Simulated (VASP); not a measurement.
# NbH2 (Fm-3m) in VASP: equation of state

How stiff is NbH2 in PBE, and what volume does it want? The cell is scaled to several volumes.

Program: VASP 6.6.1. These are calculated values, not measurements. Logs are shortened: lines on timing, memory, paths and dates and some standing lists are left out, and cuts for length are marked.

**1. Starting point**

The structure is cubic, space group Fm-3m (No. 225). Conventional cell: a = 4.563 Å, b = 4.563 Å, c = 4.563 Å, α = 90.00°, β = 90.00°, γ = 90.00°. Around Nb (site symmetry m-3m) lie 8 H at 1.98 Å. H (site symmetry -43m) is surrounded by 4 Nb at 1.98 Å.

**2. Equation of state, PBE, 7.44 Å³/atom (volume scaled by 0.94)**

Contents of INCAR:

```
SYSTEM = NbH2
PREC = Accurate
ENCUT = 520
EDIFF = 1E-7
ISMEAR = -1
SIGMA = 0.05
LREAL = .FALSE.
LASPH = .TRUE.
NELM = 100
ALGO = Normal
ISIF = 2
LWAVE = .FALSE.
LCHARG = .FALSE.
GGA = PE
NBANDS = 14
```

Contents of KPOINTS:

```
Automatic mesh
0
G
  10 10 10
  0 0 0
```

Contents of POSCAR:

```
NbH2
1.0
    0.0000000000      2.2349257070      2.2349257070
    2.2349257070      0.0000000000      2.2349257070
    2.2349257070      2.2349257070      0.0000000000
Nb H
1 2
Direct
    0.0000000000      0.0000000000      0.0000000000
    0.7500000000      0.7500000000      0.7500000000
    0.2500000000      0.2500000000      0.2500000000
```

Potentials or basis: VASP PAW PBE potentials, release 64 (Nb_sv, H).

Command:

```bash
$ cat potpaw_PBE.64/Nb_sv/POTCAR potpaw_PBE.64/H/POTCAR > POTCAR
$ mpirun -np 1 vasp_std > vasp.out
```

OUTCAR:

```text
SYSTEM = NbH2
   PREC = Accurate
   ENCUT = 520
   EDIFF = 1E-7
   ISMEAR = -1
   LREAL = .FALSE.
   LASPH = .TRUE.
   NELM = 100
   ISIF = 2
   GGA = PE

 ion  position               nearest neighbor table
   1  0.000  0.000  0.000-   2 1.94   2 1.94   2 1.94   3 1.94   3 1.94   3 1.94   3 1.94   2 1.94

   2  0.750  0.750  0.750-   1 1.94   1 1.94   1 1.94   1 1.94
   3  0.250  0.250  0.250-   1 1.94   1 1.94   1 1.94   1 1.94

  LATTYP: Found a face centered cubic cell.
 ALAT       =     4.4698514140

  Lattice vectors:

 A1 = (   0.0000000000,   2.2349257070,   2.2349257070)
 A2 = (   2.2349257070,   0.0000000000,   2.2349257070)
 A3 = (   2.2349257070,   2.2349257070,   0.0000000000)

Analysis of symmetry for initial positions (statically):
=====================================================================
 Subroutine PRICEL returns:
 Original cell was already a primitive cell.

 Routine SETGRP: Setting up the symmetry group for a
 face centered cubic supercell.

 Subroutine GETGRP returns: Found 48 space group operations
 (whereof 48 operations were pure point group operations)
 out of a pool of 48 trial point group operations.

The static configuration has the point symmetry O_h .

Analysis of symmetry for dynamics (positions and initial velocities):
=====================================================================
 Subroutine PRICEL returns:
 Original cell was already a primitive cell.

 Routine SETGRP: Setting up the symmetry group for a
 face centered cubic supercell.

 Subroutine GETGRP returns: Found 48 space group operations
 (whereof 48 operations were pure point group operations)
 out of a pool of 48 trial point group operations.

The dynamic configuration has the point symmetry O_h .

 Subroutine INISYM returns: Found 48 space group operations
 (whereof 48 operations are pure point group operations),
 and found     1 'primitive' translations

----------------------------------------------------------------------------------------

                                     Primitive cell

  volume of cell :      22.3264

  direct lattice vectors                    reciprocal lattice vectors
     0.000000000  2.234925707  2.234925707    -0.223721083  0.223721083  0.223721083
     2.234925707  0.000000000  2.234925707     0.223721083 -0.223721083  0.223721083
     2.234925707  2.234925707  0.000000000     0.223721083  0.223721083 -0.223721083

  length of vectors
     3.160662246  3.160662246  3.160662246     0.387496283  0.387496283  0.387496283

  position of ions in fractional coordinates (direct lattice)
     0.000000000  0.000000000  0.000000000
     0.750000000  0.750000000  0.750000000
     0.250000000  0.250000000  0.250000000

  ion indices of the primitive-cell ions
   primitive index   ion index
                 1           1
                 2           2
                 3           3

----------------------------------------------------------------------------------------

 KPOINTS: Automatic mesh

Automatic generation of k-mesh.
 Grid dimensions read from file:
 generate k-points for:   10   10   10

 Generating k-lattice:

  Cartesian coordinates                     Fractional coordinates (reciprocal lattice)
    -0.022372108  0.022372108  0.022372108     0.100000000  0.000000000  0.000000000
     0.022372108 -0.022372108  0.022372108     0.000000000  0.100000000  0.000000000
     0.022372108  0.022372108 -0.022372108     0.000000000  0.000000000  0.100000000

  Length of vectors
     0.038749628  0.038749628  0.038749628

  Shift w.r.t. Gamma in fractional coordinates (k-lattice)
     0.000000000  0.000000000  0.000000000

 Subroutine IBZKPT returns following result:
 ===========================================

 Found     47 irreducible k-points:

 Following reciprocal coordinates:
            Coordinates               Weight
  0.000000  0.000000  0.000000      1.000000
  0.100000  0.000000  0.000000      8.000000
  0.200000  0.000000  0.000000      8.000000
  0.300000  0.000000  0.000000      8.000000
  0.400000  0.000000  0.000000      8.000000
  0.500000  0.000000  0.000000      4.000000
[... 39 lines left out ...]
 -0.300000  0.400000  0.200000     24.000000
 -0.300000  0.500000  0.200000     12.000000
   k-points           NKPTS =     47   k-points in BZ     NKDIM =     47   number of bands    NBANDS=     14
   number of dos      NEDOS =    301   number of ions     NIONS =      3
   total plane-waves  NPLWV =  13824
   dimension x,y,z NGX =    24 NGY =   24 NGZ =   24
   dimension x,y,z NGXF=    48 NGYF=   48 NGZF=   48
   ions per type =               1   2
   NGX,Y,Z   is equivalent  to a cutoff of  12.62, 12.62, 12.62 a.u.
   NGXF,Y,Z  is equivalent  to a cutoff of  25.25, 25.25, 25.25 a.u.
 SYSTEM =  NbH2
   PREC   = accura    normal or accurate (medium, high low for compatibility)
   ISTART =      0    job   : 0-new  1-cont  2-samecut
   ICHARG =      2    charge: 1-file 2-atom 10-const
[... 75 lines left out ...]
     13      24.3947      0.00000
     14      24.3947      0.00000

 k-point     2 :       0.1000    0.0000    0.0000
  band No.  band energies     occupation
      1     -44.5941      2.00000
      2     -20.4055      2.00000
      3     -20.3302      2.00000
      4     -20.3302      2.00000
      5       0.0050      2.00000
      6       7.3910      2.00000
      7       9.4595      2.00000
      8       9.4595      2.00000
      9      11.7173      0.00000
     10      12.0132      0.00000
     11      12.0132      0.00000
     12      21.4333      0.00000
     13      24.9748      0.00000
     14      24.9748      0.00000

 k-point     3 :       0.2000    0.0000    0.0000
  band No.  band energies     occupation
      1     -44.5664      2.00000
      2     -20.6239      2.00000
      3     -20.3565      2.00000
      4     -20.3565      2.00000
      5       0.7609      2.00000
      6       5.9359      2.00000
      7       9.7271      2.00000
      8       9.7271      2.00000
      9      11.9213      0.00000
     10      11.9213      0.00000
     11      14.1105      0.00000
     12      19.7756      0.00000
     13      25.7032      0.00000
     14      26.5364      0.00000

 k-point     4 :       0.3000    0.0000    0.0000
  band No.  band energies     occupation
      1     -44.5319      2.00000
      2     -20.8843      2.00000
      3     -20.3889      2.00000
      4     -20.3889      2.00000
      5       1.5880      2.00000
      6       5.2416      2.00000
      7       9.7343      2.00000
      8       9.7343      2.00000
      9      12.3749      0.00000
     10      12.3749      0.00000
     11      15.6715      0.00000
     12      19.1323      0.00000
     13      23.1630      0.00000
     14      26.7204      0.00000

 k-point     5 :       0.4000    0.0000    0.0000
  band No.  band energies     occupation
      1     -44.5038      2.00000
      2     -21.0878      2.00000
      3     -20.4149      2.00000
      4     -20.4149      2.00000
      5       1.9505      2.00000
      6       5.4520      2.00000
      7       9.5498      2.00000
      8       9.5498      2.00000
      9      13.2001      0.00000
     10      13.2001      0.00000
     11      15.8685      0.00000
[... 548 lines left out ...]
 k-point    38 :      -0.4000    0.3000    0.1000
  band No.  band energies     occupation
      1     -44.4690      2.00000
      2     -21.0091      2.00000
      3     -20.7175      2.00000
      4     -20.5191      2.00000
      5       3.2770      2.00000
      6       4.5751      2.00000
      7       7.8248      2.00000
      8      10.9884      0.01431
      9      13.1927      0.00000
     10      14.9025      0.00000
     11      16.6155      0.00000
     12      19.5447      0.00000
     13      20.1145      0.00000
     14      22.8660      0.00000

 k-point    39 :      -0.3000    0.3000    0.1000
  band No.  band energies     occupation
      1     -44.4725      2.00000
      2     -20.9758      2.00000
      3     -20.7445      2.00000
      4     -20.4948      2.00000
      5       3.3292      2.00000
      6       4.4278      2.00000
      7       8.0355      2.00000
      8      10.9371      0.03937
      9      12.6037      0.00000
     10      14.9695      0.00000
     11      17.1657      0.00000
     12      18.9695      0.00000
     13      20.2596      0.00000
     14      23.8560      0.00000

 k-point    40 :      -0.2000    0.3000    0.1000
  band No.  band energies     occupation
      1     -44.4898      2.00000
      2     -20.9377      2.00000
      3     -20.6656      2.00000
      4     -20.4535      2.00000
      5       3.1060      2.00000
      6       4.1745      2.00000
      7       8.4626      2.00000
      8      11.0436      0.00476
      9      11.6342      0.00000
     10      14.4968      0.00000
     11      18.1395      0.00000
     12      19.0628      0.00000
     13      20.2638      0.00000
     14      23.3116      0.00000

 [... further k-points ...]

------------------------ aborting loop because EDIFF is reached ----------------------------------------

  FORCE on cell =-STRESS in cart. coord.  units (eV):
  Direction    XX          YY          ZZ          XY          YZ          ZX
  --------------------------------------------------------------------------------------
  -------------------------------------------------------------------------------------
  Total        1.6030696      1.6030696      1.6030696      0.0000000     -0.0000000     -0.0000000
  in kB      115.0386255    115.0386255    115.0386255      0.0000000     -0.0000000     -0.0000000
  external PRESSURE =     115.0386255 kB  Pullay stress =       0.0000000 kB

 VOLUME and BASIS-vectors are now :
 -----------------------------------------------------------------------------
  energy-cutoff  :      520.00
  volume of cell :       22.33
      direct lattice vectors                 reciprocal lattice vectors
     0.000000000  2.234925707  2.234925707    -0.223721083  0.223721083  0.223721083
     2.234925707  0.000000000  2.234925707     0.223721083 -0.223721083  0.223721083
     2.234925707  2.234925707  0.000000000     0.223721083  0.223721083 -0.223721083

 POSITION                                       TOTAL-FORCE (eV/Angst)
 -----------------------------------------------------------------------------------
      0.00000      0.00000      0.00000        -0.000000     -0.000000     -0.000000
      3.35239      3.35239      3.35239        -0.000000     -0.000000     -0.000000
      1.11746      1.11746      1.11746         0.000000      0.000000      0.000000
 -----------------------------------------------------------------------------------
    total drift:                               -0.000000      0.000000      0.000000

  FREE ENERGIE OF THE ION-ELECTRON SYSTEM (eV)
  ---------------------------------------------------
  free  energy   TOTEN  =       -17.6872162265 eV

  energy  without entropy=      -17.6823506668  energy(sigma->0) =      -17.68478345
```

Run time: 33 s. Hardware: 1 thread of AMD EPYC 7R43 (Zen 3), shared host; peak memory 0.11 GiB.

Results:

* Free energy: -17.6872 eV
* Pressure: 11.5 GPa
* Band gap on the k mesh: none (metal or under the smearing width)

**3. Equation of state, PBE, 7.60 Å³/atom (volume scaled by 0.96)**

INCAR, as its differences from that of step 2:

```diff
@@ -8,3 +8,3 @@
 LASPH = .TRUE.
-NELM = 100
+NELM = 60
 ALGO = Normal
```

KPOINTS is that of step 2.

Contents of POSCAR:

```
NbH2
1.0
    0.0000000000      2.2506651390      2.2506651390
    2.2506651390      0.0000000000      2.2506651390
    2.2506651390      2.2506651390      0.0000000000
Nb H
1 2
Direct
    0.0000000000      0.0000000000      0.0000000000
    0.7500000000      0.7500000000      0.7500000000
    0.2500000000      0.2500000000      0.2500000000
```

Potentials or basis: VASP PAW PBE potentials, release 64 (Nb_sv, H).

Command:

```bash
$ cat potpaw_PBE.64/Nb_sv/POTCAR potpaw_PBE.64/H/POTCAR > POTCAR
$ mpirun -np 1 vasp_std > vasp.out
```

It took 27 s on 1 thread of AMD EPYC 7R43 (Zen 3), shared host; peak memory 0.1 GiB.

Results (log left out):

```yaml
Free_energy: -17.7152 eV
Pressure: 7.0 GPa
Band_gap_on_the_k_mesh: none (metal or under the smearing width)
```

**4. Equation of state, PBE, 7.76 Å³/atom (volume scaled by 0.98)**

Contents of INCAR:

```
PREC     = Accurate       # precision mode
ENCUT    = 520            # plane-wave cutoff, eV
EDIFF    = 1E-7           # SCF threshold, eV
ISMEAR   = -1             # smearing method
SIGMA    = 0.05           # smearing width, eV
LREAL    = False          # projectors in reciprocal space
LASPH    = True           # aspherical terms in the spheres
NELM     = 100            # most SCF steps
ALGO     = Normal         # electronic algorithm
ISIF     = 2              # what is computed and relaxed
LWAVE    = False          # write WAVECAR
LCHARG   = False          # write CHGCAR
GGA      = PE             # functional
NBANDS   = 14             # bands
```

Contents of KPOINTS:

```
regular mesh
0
Gamma
  10 10 10
```

Contents of POSCAR:

```
NbH2
1.0
    0.0000000000      2.2661874581      2.2661874581
    2.2661874581      0.0000000000      2.2661874581
    2.2661874581      2.2661874581      0.0000000000
Nb H
1 2
Direct
    0.0000000000      0.0000000000      0.0000000000
    0.7500000000      0.7500000000      0.7500000000
    0.2500000000      0.2500000000      0.2500000000
```

Command:

```bash
$ cat potpaw_PBE.64/Nb_sv/POTCAR potpaw_PBE.64/H/POTCAR > POTCAR
$ mpirun -np 1 vasp_std > vasp.out
```

Wall time 21 s (1 thread of AMD EPYC 7R43 (Zen 3), shared host); peak memory 0.11 GiB.

The run converged. Its results:

| Property | Result |
| --- | --- |
| Free energy | -17.7303 eV |
| Pressure | 2.8 GPa |
| Band gap on the k mesh | none (metal or under the smearing width) |

**5. Equation of state, PBE, 8.08 Å³/atom (volume scaled by 1.02)**

Contents of INCAR:

```
SYSTEM = NbH2
  PREC = Accurate
  ENCUT = 520
  EDIFF = 1E-7
  ISMEAR = -1
  SIGMA = 0.05
  LREAL = .False.
  LASPH = .True.
  NELM = 80
  ALGO = Normal
  ISIF = 2
  LWAVE = .False.
  LCHARG = .False.
  GGA = PE
  NBANDS = 14
```

Contents of KPOINTS:

```
regular mesh
0
Gamma
  10 10 10
  0 0 0
```

Contents of POSCAR:

```
NbH2
1.0
    0.0000000000      2.2966097119      2.2966097119
    2.2966097119      0.0000000000      2.2966097119
    2.2966097119      2.2966097119      0.0000000000
Nb H
1 2
Direct
    0.0000000000      0.0000000000      0.0000000000
    0.7500000000      0.7500000000      0.7500000000
    0.2500000000      0.2500000000      0.2500000000
```

Command:

```bash
$ cat potpaw_PBE.64/Nb_sv/POTCAR potpaw_PBE.64/H/POTCAR > POTCAR
$ mpirun -np 1 vasp_std > vasp.out
```

It took 22 s on 1 thread of AMD EPYC 7R43 (Zen 3), shared host; peak memory 0.11 GiB.

The run converged. Its results:

```yaml
Free_energy: -17.7269 eV
Pressure: -4.2 GPa
Band_gap_on_the_k_mesh: none (metal or under the smearing width)
```

**6. Equation of state, PBE, 8.23 Å³/atom (volume scaled by 1.04)**

Contents of INCAR:

```
PREC     = Accurate       # precision mode
ENCUT    = 520            # plane-wave cutoff, eV
EDIFF    = 1E-7           # SCF threshold, eV
ISMEAR   = -1             # smearing method
SIGMA    = 0.05           # smearing width, eV
LREAL    = F              # projectors in reciprocal space
LASPH    = T              # aspherical terms in the spheres
NELM     = 100            # most SCF steps
ALGO     = Normal         # electronic algorithm
ISIF     = 2              # what is computed and relaxed
LWAVE    = F              # write WAVECAR
LCHARG   = F              # write CHGCAR
GGA      = PE             # functional
NBANDS   = 14             # bands
```

Contents of KPOINTS:

```
regular mesh
0
Gamma
  10 10 10
```

Contents of POSCAR:

```
NbH2
1.0
    0.0000000000      2.3115231798      2.3115231798
    2.3115231798      0.0000000000      2.3115231798
    2.3115231798      2.3115231798      0.0000000000
Nb H
1 2
Direct
    0.0000000000      0.0000000000      0.0000000000
    0.7500000000      0.7500000000      0.7500000000
    0.2500000000      0.2500000000      0.2500000000
```

Potentials or basis: VASP PAW PBE potentials, release 64 (Nb_sv, H).

Command:

```bash
$ cat potpaw_PBE.64/Nb_sv/POTCAR potpaw_PBE.64/H/POTCAR > POTCAR
$ mpirun -np 1 vasp_std > vasp.out
```

It took 21 s on 1 thread of AMD EPYC 7R43 (Zen 3), shared host; peak memory 0.1 GiB.

Results (log left out):

| Item | Value |
| --- | --- |
| Free energy | -17.7106 eV |
| Pressure | -7.2 GPa |
| Band gap on the k mesh | none (metal or under the smearing width) |

**7. Equation of state, PBE, 8.39 Å³/atom (volume scaled by 1.06)**

Contents of INCAR:

```
PREC     = Accurate       # precision mode
ENCUT    = 520            # plane-wave cutoff, eV
EDIFF    = 1E-7           # SCF threshold, eV
ISMEAR   = -1             # smearing method
SIGMA    = 0.05           # smearing width, eV
LREAL    = False          # projectors in reciprocal space
LASPH    = True           # aspherical terms in the spheres
NELM     = 100            # most SCF steps
ALGO     = Normal         # electronic algorithm
ISIF     = 2              # what is computed and relaxed
LWAVE    = False          # write WAVECAR
LCHARG   = False          # write CHGCAR
GGA      = PE             # functional
NBANDS   = 14             # bands
```

Contents of KPOINTS:

```
Automatic mesh
0
Gamma
  10 10 10
```

Contents of POSCAR:

```
NbH2
1.0
    0.0000000000      2.3262466544      2.3262466544
    2.3262466544      0.0000000000      2.3262466544
    2.3262466544      2.3262466544      0.0000000000
Nb H
1 2
Direct
    0.0000000000      0.0000000000      0.0000000000
    0.7500000000      0.7500000000      0.7500000000
    0.2500000000      0.2500000000      0.2500000000
```

Command:

```bash
$ cat potpaw_PBE.64/Nb_sv/POTCAR potpaw_PBE.64/H/POTCAR > POTCAR
$ mpirun -np 1 vasp_std > vasp.out
```

Run time: 22 s. Hardware: 1 thread of AMD EPYC 7R43 (Zen 3), shared host; peak memory 0.11 GiB.

It converged, with:

| Quantity | Value |
| --- | --- |
| Free energy | -17.6856 eV |
| Pressure | -10.0 GPa |
| Band gap on the k mesh | none (metal or under the smearing width) |

**8. Equation of state, PBE**

This step only gathers the single runs of the series.

What came out:

```
Equilibrium volume                      : 7.89 Å³/atom
Bulk modulus                            : 179 GPa
Pressure derivative of the bulk modulus : 4.1
```

Energy against volume, from the lowest point:
| volume (Å³/atom) | energy (meV/atom) |
| --- | --- |
| 7.442 | 15.54 |
| 7.600 | 6.22 |
| 7.759 | 1.17 |
| 7.917 | 0.00 |
| 8.076 | 2.30 |
| 8.234 | 7.76 |
| 8.392 | 16.06 |
